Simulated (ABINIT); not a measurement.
# YN (Fm-3m) in ABINIT: convergence with nband

Aim: find how far nband must go before the results for YN settle, at PBE. This setting moves, with any that are tied to it; all else stays.

Everything below comes from runs of ABINIT 10.8.3 (patched build). Logs are shortened: lines on timing, memory, paths and dates and some standing lists are left out, and cuts for length are marked. The log counts tension as positive stress, the text compression.

## Step 1: The structure

It takes space group Fm-3m (No. 225, cubic). Conventional cell: a = 4.877 Å, b = 4.877 Å, c = 4.877 Å, α = 90.00°, β = 90.00°, γ = 90.00°. Y (site symmetry m-3m) has 6 N at 2.44 Å as nearest neighbours. Around N (site symmetry m-3m) lie 6 Y at 2.44 Å.

## Step 2: With nband 9

Contents of run.abi:

```
# Pseudopotentials
pp_dirpath "./"
pseudos "Y.GGA_PBE-JTH.xml, N.GGA_PBE-JTH.xml"

# Structure
acell 3*1.0 Angstrom
rprim
     0.0000000000     2.4385000000     2.4385000000
     2.4385000000     0.0000000000     2.4385000000
     2.4385000000     2.4385000000     0.0000000000
ntypat 2
znucl 39 7
natom 2
typat 1 2
xred
     0.0000000000     0.0000000000     0.0000000000
     0.5000000000     0.5000000000     0.5000000000

# Plane-wave basis
ecut 707.496042 eV
pawecutdg 48.0
pawxcdev 0

# k points
kptopt 1
ngkpt 9 9 9
nshiftk 1
shiftk 0.0 0.0 0.0

# Exchange and correlation
ixc 11

# Bands and occupations
nband 9
occopt 4
tsmear 0.05 eV

# SCF cycle
nstep 100
tolvrs 1.0e-9

# Output
iomode 3
prtwf 0
prtden 0
prteig 0
prtebands 0
enunit 2
```

Potentials or basis: JTH PAW PBE v2.0.

Launch:

```bash
$ abinit run.abi > log 2>&1
```

run.abo:

```text
.Version 10.8.3 of ABINIT
 Symmetries : space group Fm -3 m (#225); Bravais cF (face-center cubic)
================================================================================
 Values of the parameters that define the memory need of the present run
     intxc =       0    ionmov =       0      iscf =      17    lmnmax =      18
     lnmax =       6     mgfft =      30  mpssoang =       3    mqgrid =    3001
     natom =       2  nloc_mem =       2    nspden =       1   nspinor =       1
    nsppol =       1      nsym =      48    n1xccc =       1    ntypat =       2
    occopt =       4   xclevel =       2
       mpw =        1261          nfft =       27000          nkpt =          35
 PAW method is used; the additional fine FFT grid is defined by:
   mgfftf=        45    nfftf =     91125
================================================================================
================================================================================

--------------------------------------------------------------------------------
------------- Echo of variables that govern the present computation ------------
--------------------------------------------------------------------------------
 -outvars: echo values of preprocessed input variables --------
            acell      1.8897261259E+00  1.8897261259E+00  1.8897261259E+00 Bohr
              amu      8.89058500E+01  1.40067400E+01
             ecut      2.60000000E+01 Hartree
           enunit           2
              ixc          11
         kptrlatt        9    0    0      0    9    0      0    0    9
          kptrlen      5.86515015E+01
            natom           2
            nband           9
            ngfft          30      30      30
          ngfftdg          45      45      45
             nkpt          35
            nstep         100
             nsym          48
           ntypat           2
           occopt           4
        pawecutdg      4.80000000E+01 Hartree
         pawxcdev           0
           prtden           0
        prtebands           0
           prteig           0
            prtwf           0
            rprim      0.0000000000E+00  2.4385000000E+00  2.4385000000E+00
                       2.4385000000E+00  0.0000000000E+00  2.4385000000E+00
                       2.4385000000E+00  2.4385000000E+00  0.0000000000E+00
          spgroup         225
           tolvrs      1.00000000E-09
           tsmear      1.83746611E-03 Hartree
            typat      1  2
           useylm           1
           xangst      0.0000000000E+00  0.0000000000E+00  0.0000000000E+00
                       2.4385000000E+00  2.4385000000E+00  2.4385000000E+00
            xcart      0.0000000000E+00  0.0000000000E+00  0.0000000000E+00
                       4.6080971580E+00  4.6080971580E+00  4.6080971580E+00
             xred      0.0000000000E+00  0.0000000000E+00  0.0000000000E+00
                       5.0000000000E-01  5.0000000000E-01  5.0000000000E-01
            znucl       39.00000    7.00000

================================================================================

 chkinp: Checking input parameters for consistency.

[... 127 lines left out ...]
    1      0.00000000000000     0.00000000000000     0.00000000000000
    2      2.43850000000000     2.43850000000000     2.43850000000000

 cartesian forces (hartree/bohr) at end:
    1     -0.00000000000000    -0.00000000000000    -0.00000000000000
    2     -0.00000000000000    -0.00000000000000    -0.00000000000000
 frms,max,avg= 0.0000000E+00 0.0000000E+00   0.000E+00  0.000E+00  0.000E+00 h/b

 cartesian forces (eV/Angstrom) at end:
    1     -0.00000000000000    -0.00000000000000    -0.00000000000000
    2     -0.00000000000000    -0.00000000000000    -0.00000000000000
 frms,max,avg= 0.0000000E+00 0.0000000E+00   0.000E+00  0.000E+00  0.000E+00 e/A
 length scales=  1.889726125908  1.889726125908  1.889726125908 bohr
              =  1.000000000000  1.000000000000  1.000000000000 angstroms
 Fermi (or HOMO) energy (hartree) =   0.35327   Average Vxc (hartree)=  -0.42033
 Eigenvalues (hartree) for nkpt=  35  k points:
 kpt#   1, nband=  9, wtk=  0.00137, kpt=  0.0000  0.0000  0.0000 (reduced coord)
  -1.14665   -0.39869   -0.39869   -0.39869   -0.12256    0.35181    0.35181    0.35181
   0.46776
      occupation numbers for kpt#   1
   2.00000    2.00000    2.00000    2.00000    2.00000    2.00000    2.00000    2.00000
   0.00000
 prteigrs : prtvol=0 or 1, do not print more k-points.

 Fermi (or HOMO) energy (eV) =   9.61299   Average Vxc (eV)= -11.43775
 Eigenvalues (   eV  ) for nkpt=  35  k points:
 kpt#   1, nband=  9, wtk=  0.00137, kpt=  0.0000  0.0000  0.0000 (reduced coord)
 -31.20194  -10.84891  -10.84891  -10.84891   -3.33495    9.57323    9.57323    9.57323
  12.72832
 prteigrs : prtvol=0 or 1, do not print more k-points.

--- !EnergyTerms
iteration_state     : {dtset: 1, }
comment             : Components of total free energy in Hartree
kinetic             :  1.67947118119150E+01
hartree             :  6.73205241707555E+00
xc                  : -1.07577765494347E+01
Ewald energy        : -4.28192187082658E+01
psp_core            :  1.48605303835892E+00
local_psp           : -3.15621478613207E+01
PAW spherical_terms :  1.12587760811474E+01
internal            : -4.88675497705244E+01
'-kT*entropy'       :  9.42326730726821E-07
total_energy        : -4.88675488281977E+01
total_energy_eV     : -1.32975374605842E+03
...

--- !EnergyTermsDC
iteration_state     : {dtset: 1, }
comment             : '"Double-counting" decomposition of free energy'
band_energy         : -3.24154935903082E+00
Ewald energy        : -4.28192187082658E+01
psp_core            :  1.48605303835892E+00
xc_dc               : -6.68170041363174E+00
PAW spherical_terms :  2.38886372234937E+00
internal            : -4.88675517202200E+01
'-kT*entropy'       :  9.42326730726821E-07
total_energy_dc     : -4.88675507778933E+01
total_energy_dc_eV  : -1.32975379911234E+03
...

--- !EnergyTermsWithPAWCore
iteration_state     : {dtset: 1, }
comment             : 'Components of total free energy, including PAW core contributions'
Total energy        : -3.44024729678460E+03
Total energy DC     : -3.44024729873429E+03
Total energy (eV)   : -9.36138979744977E+04
Total energy DC (eV): -9.36138980275517E+04
...

 Cartesian components of stress tensor (hartree/bohr^3)
  sigma(1 1)= -9.73322968E-05  sigma(3 2)=  0.00000000E+00
  sigma(2 2)= -9.73322968E-05  sigma(3 1)=  0.00000000E+00
  sigma(3 3)= -9.73322968E-05  sigma(2 1)=  0.00000000E+00

-Cartesian components of stress tensor (GPa)         [Pressure=  2.8636E+00 GPa]
- sigma(1 1)= -2.86361504E+00  sigma(3 2)=  0.00000000E+00
- sigma(2 2)= -2.86361504E+00  sigma(3 1)=  0.00000000E+00
- sigma(3 3)= -2.86361504E+00  sigma(2 1)=  0.00000000E+00

== END DATASET(S) ==============================================================
================================================================================

 -outvars: echo values of variables after computation  --------
            acell      1.8897261259E+00  1.8897261259E+00  1.8897261259E+00 Bohr
           etotal     -4.8867550778E+01
            fcart     -0.0000000000E+00 -0.0000000000E+00 -0.0000000000E+00
                      -0.0000000000E+00 -0.0000000000E+00 -0.0000000000E+00
            rprim      0.0000000000E+00  2.4385000000E+00  2.4385000000E+00
                       2.4385000000E+00  0.0000000000E+00  2.4385000000E+00
                       2.4385000000E+00  2.4385000000E+00  0.0000000000E+00
           strten     -9.7332296767E-05 -9.7332296767E-05 -9.7332296767E-05
                       0.0000000000E+00  0.0000000000E+00  0.0000000000E+00
           xangst      0.0000000000E+00  0.0000000000E+00  0.0000000000E+00
                       2.4385000000E+00  2.4385000000E+00  2.4385000000E+00
             xred      0.0000000000E+00  0.0000000000E+00  0.0000000000E+00
                       5.0000000000E-01  5.0000000000E-01  5.0000000000E-01
 Calculation completed.
```

It took 14 s on 1 thread of Arm Neoverse V1, shared host; peak memory 0.11 GiB.

What came out:

| Item | Value |
| --- | --- |
| Free energy | -1329.7538 eV |
| Pressure | 2.9 GPa |
| Band gap on the k mesh | 0.24 eV, indirect (least direct gap 0.64 eV) |
| Valence electrons inside the program's atomic spheres | Y 8.12; N 2.51 |

## Step 3: With nband 10

run.abi, as its differences from that of step 2:

```diff
@@ -33,3 +33,3 @@
 # Bands and occupations
-nband 9
+nband 10
 occopt 4
```

Potentials or basis: JTH PAW PBE v2.0.

Launch:

```bash
$ abinit run.abi > log 2>&1
```

Wall time 17 s (1 thread of Arm Neoverse V1, shared host); peak memory 0.11 GiB.

It converged, with:

```yaml
Free_energy: -1329.7538 eV
Pressure: 2.9 GPa
Band_gap_on_the_k_mesh: 0.24 eV, indirect (least direct gap 0.64 eV)
Valence_electrons_inside_the_program's_atomic_spheres: Y 8.12; N 2.51
```

## Step 4: With nband 11

run.abi, as its differences from that of step 3:

```diff
@@ -33,3 +33,3 @@
 # Bands and occupations
-nband 10
+nband 11
 occopt 4
```

Launch:

```bash
$ abinit run.abi > log 2>&1
```

Run time: 19 s. Hardware: 1 thread of Arm Neoverse V1, shared host; peak memory 0.11 GiB.

The run converged. Its results:

```yaml
Free_energy: -1329.7538 eV
Pressure: 2.9 GPa
Band_gap_on_the_k_mesh: 0.24 eV, indirect (least direct gap 0.64 eV)
Valence_electrons_inside_the_program's_atomic_spheres: Y 8.12; N 2.51
```

## Step 5: With nband 12

run.abi, as its differences from that of step 4:

```diff
@@ -33,3 +33,3 @@
 # Bands and occupations
-nband 11
+nband 12
 occopt 4
```

Launch:

```bash
$ abinit run.abi > log 2>&1
```

It took 20 s on 1 thread of Arm Neoverse V1, shared host; peak memory 0.12 GiB.

The run converged. Its results:

- Free energy: -1329.7538 eV
- Pressure: 2.9 GPa
- Band gap on the k mesh: 0.24 eV, indirect (least direct gap 0.64 eV)
- Valence electrons inside the program's atomic spheres: Y 8.12; N 2.51

## Step 6: With nband 13

run.abi, as its differences from that of step 5:

```diff
@@ -33,3 +33,3 @@
 # Bands and occupations
-nband 12
+nband 13
 occopt 4
```

Potentials or basis: JTH PAW PBE v2.0.

Launch:

```bash
$ abinit run.abi > log 2>&1
```

It took 22 s on 1 thread of Arm Neoverse V1, shared host; peak memory 0.12 GiB.

It converged, with:

```yaml
Free_energy: -1329.7538 eV
Pressure: 2.9 GPa
Band_gap_on_the_k_mesh: 0.24 eV, indirect (least direct gap 0.64 eV)
Valence_electrons_inside_the_program's_atomic_spheres: Y 8.12; N 2.51
```

## Step 7: With nband 16

run.abi, as its differences from that of step 6:

```diff
@@ -33,3 +33,3 @@
 # Bands and occupations
-nband 13
+nband 16
 occopt 4
```

Launch:

```bash
$ abinit run.abi > log 2>&1
```

Run time: 24 s. Hardware: 1 thread of Arm Neoverse V1, shared host; peak memory 0.12 GiB.

It converged, with:

| Item | Value |
| --- | --- |
| Free energy | -1329.7538 eV |
| Pressure | 2.9 GPa |
| Band gap on the k mesh | 0.24 eV, indirect (least direct gap 0.64 eV) |
| Valence electrons inside the program's atomic spheres | Y 8.12; N 2.51 |

## Step 8: With nband 22

run.abi, as its differences from that of step 7:

```diff
@@ -33,3 +33,3 @@
 # Bands and occupations
-nband 16
+nband 22
 occopt 4
```

Launch:

```bash
$ abinit run.abi > log 2>&1
```

It took 33 s on 1 thread of Arm Neoverse V1, shared host; peak memory 0.12 GiB.

Results (log left out):

```
Free energy                                           : -1329.7538 eV
Pressure                                              : 2.9 GPa
Band gap on the k mesh                                : 0.24 eV, indirect (least direct gap 0.64 eV)
Valence electrons inside the program's atomic spheres : Y 8.12; N 2.51
```

## Step 9: Result

| nband | energy less the tightest run (meV/atom) | SCF cycles | CPU time (s) | peak memory (GiB) |
| --- | --- | --- | --- | --- |
| 9 | 0.00 | 11 | 14 | 0.11 |
| 10 | 0.00 | 13 | 17 | 0.11 |
| 11 | 0.00 | 13 | 19 | 0.11 |
| 12 | 0.00 | 12 | 20 | 0.12 |
| 13 | 0.00 | 13 | 22 | 0.12 |
| 16 | 0.00 | 12 | 24 | 0.12 |
| 22 | 0.00 | 12 | 33 | 0.12 |

Against the tightest run, the energy stays within 1 meV/atom from 9 on. The tightest run that finished is the yardstick and may itself not be fully converged.

Caveats: an odd mesh through Γ misses points on the zone boundary, where band edges often lie.
